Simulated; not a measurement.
A single-point calculation of AlGaN2 (Cm) from a database structure with the program, at the level PBE. The cell was relaxed with r2SCAN and then strained (uniaxial +1.36 % along y, other directions held), with the atoms relaxed again with r2SCAN; k points keep the names of the unstrained zone.

The input:
```yaml
crystal:
  lattice:
    - [3.1434241456, 0.0, 0.0]
    - [-1.5717120728, 2.7593082432, 0.0]
    - [0.0, 0.0, 5.0929817061]
  atoms:
    - { symbol: Al, position: [-0.000290609, -0.0005812179, 0.9997753289] }
    - { symbol: Ga, position: [0.667089567, 0.3341791341, 0.4979642364] }
    - { symbol: "N", position: [0.6678407768, 0.3356815537, 0.111701364] }
    - { symbol: "N", position: [-0.0013064016, -0.0026128032, 0.6269590806] }
kpoints:
  mp_grid: { grid: [12, 12, 6] }
  band_path:
    path:
      - [0.0, 0.0, 0.0]
      - [0.5, 0.0, 0.0]
      - [0.3333333333, 0.3333333333, 0.0]
      - [0.0, 0.0, 0.5]
      - [0.5, 0.0, 0.5]
      - [0.3333333333, 0.3333333333, 0.5]
    npoints: 1
hamiltonian:
  xc: pbe
scf:
  occupations: { method: fermi_dirac, width: 0.02 }
  n_extra_bands: 5
output:
  forces: true
  stress: true
  eigenvalues: true
  write_density: true
  write_potential: true
  elf: true
  volumetric_format: npy
```

Command: `dft run input.yaml --threads 4 --pin off --max-ram 4608MiB --backend cpu --events-out ev --progress --plain --runs-dir out`. Wall time 6.4 s on 4 threads of Intel(R) Xeon(R) Processor @ 2.70GHz, with other jobs on the host; peak host memory 0.55 GiB.

What the program printed (shortened):
```
scf.n_extra_bands = 5 over 13 filled bands (N_el = 26.0): the run solves 18 bands
Pseudopotential: Al, paw, valence charge 3, recommended cutoff 420 eV (normal)
Pseudopotential: Ga, paw, valence charge 13, recommended cutoff 420 eV (normal)
Pseudopotential: N, paw, valence charge 5, recommended cutoff 420 eV (normal)
Functional definition: PBE
Crystal: 4 atoms, lattice volume = 44.175 Å³
Basis set: ecut = 420 eV, 849 PW (Γ)
Symmetry: 2 space group operations
Space group: Cm (ITA 8)
k-points: 242 of 864 (time reversal used)
NSCF: frozen V_eff on 6 k-points
Free energy (F): -5092.125552 eV
Fermi energy:    9.813178 eV
--- Per-component energies (eV) ---
  E_band       = -0.879302
  E_kinetic    = 405.818113
  E_local      = -2565.618901
  E_nonlocal   = 529.738434
  E_hartree    = 1165.845000
  E_xc         = -230.423946
  E_vxc        = -241.842991
  E_paw        = -2715.478813
  E_vpaw       = -460.666158
  E_ewald      = -1682.005599
--- Forces (eV/Å), atoms counted from 1 ---
  atom   1  Al      0.00000    -0.00543      0.02015
  atom   2  Ga      0.00000      0.00533    -0.01582
  atom   3  N       0.00000      0.00685    -0.07747
  atom   4  N       0.00000    -0.00676      0.07311
--- Stress (GPa, compression-positive) ---
        3.635928       0.000000       0.000000
        0.000000       0.449432       0.020640
        0.000000       0.020585       4.048465
  P = ⅓ Tr σ = 2.7113 GPa (27.113 kbar)
```

bands.tsv, columns around the gap (it counts bands from 0):
```tsv
# k_distance	band_8	band_9	band_10	band_11	band_12	band_13	band_14	band_15	band_16
# fermi_ev = 9.813178
# [0, 0, 0] at k_distance = 0.000000
# [0.5, 0, 0] at k_distance = 1.150176
# [0.3333333333, 0.3333333333, 0] at k_distance = 1.809761
# [0, 0, 0.5] at k_distance = 3.266026
# [0.5, 0, 0.5] at k_distance = 4.416203
# [0.3333333333, 0.3333333333, 0.5] at k_distance = 5.075787
# levels_relative_to = fermi_ev
0.000	-2.592	-2.480	-1.502	-1.474	-1.391	1.385	3.979	8.271	8.906
1.150	-5.994	-5.202	-3.918	-3.444	-2.314	3.729	4.385	5.313	8.252
1.810	-6.447	-5.434	-4.263	-4.032	-3.973	3.645	6.727	6.863	7.309
3.266	-4.444	-2.383	-2.283	-1.703	-1.599	3.395	4.139	7.540	8.150
4.416	-7.051	-3.315	-3.290	-3.094	-2.784	3.105	3.657	6.292	7.548
5.076	-6.358	-5.540	-5.307	-2.674	-2.459	5.152	5.555	5.819	6.252
```
In order the rows are Γ, M, K, A, L, H.

Planar averages along the third cell vector, from rho_z.tsv and v_z.tsv (valence density with its augmentation; electrostatic potential energy of an electron, of which only differences have a meaning):
```
z (Å)  ρ (e/Å³)  v_es (eV)
 0.00     0.369       2.85
 0.14     0.492       1.09
 0.28     0.613      -0.70
 0.42     0.691      -1.82
 0.71     0.658       0.10
 0.85     0.564       2.96
 0.99     0.444       6.09
 1.13     0.331       8.68
 1.27     0.249      10.18
 1.41     0.197      10.45
 1.56     0.173       9.88
 1.70     0.176       8.58
 1.98     0.316       5.25
 2.12     0.578       3.99
 2.26     1.123       3.09
 2.41     1.840       2.44
 2.55     2.213       1.58
 2.69     1.929       0.21
 2.83     1.381      -1.25
 2.97     1.011      -2.19
 3.25     0.746      -0.49
 3.40     0.649       2.18
 3.54     0.529       5.23
 3.68     0.402       7.94
 3.82     0.298       9.85
 3.96     0.225      10.50
 4.10     0.179      10.04
 4.24     0.151       8.87
 4.53     0.139       5.94
 4.67     0.158       5.03
 4.81     0.200       4.54
 4.95     0.270       4.02
```

With PBE the gap is 2.78 eV and direct, at Γ. With the atoms held, the mean pressure is +2.71 GPa (compression positive). The largest force is 0.08 eV/Å.

The values are computed, spin-unpolarised, and not measurements.
